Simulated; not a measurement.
# ⁷⁵As nuclear quadrupole resonance in As₂O₃

Cell: a Materials Project structure (computed, not necessarily an observed phase), taken as it stands.

```cif
data_As2O3
_symmetry_space_group_name_H-M 'P2_1'
_symmetry_Int_Tables_number 4
_cell_length_a 8.8272
_cell_length_b 4.6125
_cell_length_c 8.9234
_cell_angle_alpha 90.000
_cell_angle_beta 105.552
_cell_angle_gamma 90.000
loop_
_atom_site_label
_atom_site_type_symbol
_atom_site_symmetry_multiplicity
_atom_site_Wyckoff_symbol
_atom_site_fract_x
_atom_site_fract_y
_atom_site_fract_z
As1 As 2 a 0.3796 0.7952 0.9151
As3 As 2 a 0.1066 0.9418 0.1057
As5 As 2 a 0.4036 0.4094 0.3848
As7 As 2 a 0.1311 0.3705 0.5650
O9 O 2 a 0.5664 0.6744 0.0464
O11 O 2 a 0.2601 0.7373 0.0501
O13 O 2 a 0.9656 0.6440 0.0775
O15 O 2 a 0.5187 0.7402 0.4224
O17 O 2 a 0.2275 0.5480 0.4299
O19 O 2 a 0.9812 0.1865 0.4096
```

One atom of each set is listed.

All values are calculated (DFT, PBE, plane waves and PAW, scalar-relativistic, 420 eV cutoff, Γ-centred 3×5×3 k-points, Fermi–Dirac smearing 0.02 eV), not measured.

⁷⁵As: I = 3/2, Q = 311.0 mb (year-2017 value). Static lattice, zero field.

**Question.** Predict the zero-field ⁷⁵As lines of each site.

**Answer.** For I = 3/2 there is one line, ν = (|C_Q|/2)(1 + η²/3)^½.

| site | atoms | V_zz (10²¹ V/m²) | C_Q (MHz) | η | line frequencies (MHz) |
| --- | --- | --- | --- | --- | --- |
| As1 | 2 | -23.8 | -179 | 0.19 | 90.1 |
| As3 | 2 | -23.4 | -176 | 0.08 | 88.2 |
| As5 | 2 | -24.6 | -185 | 0.14 | 92.7 |
| As7 | 2 | -23.3 | -175 | 0.07 | 87.5 |

At As1, As3, As5 and As7 V_zz stands upright on the plane through its three neighbours (within 4°) in each case.

The largest force is 0.3 eV/Å, so the atoms aren't at the calculated equilibrium and relaxing them would move these values.

Run time: the run behind this (20 atoms in its input) took 1.8 min on one thread of Intel Xeon Platinum 8488C (Sapphire Rapids). Command: `dft run input.yaml --threads 1 --pin off --max-ram 3072MiB --backend cpu --events-out ev --progress --plain --runs-dir out`. The host was shared, and the program was a development build.
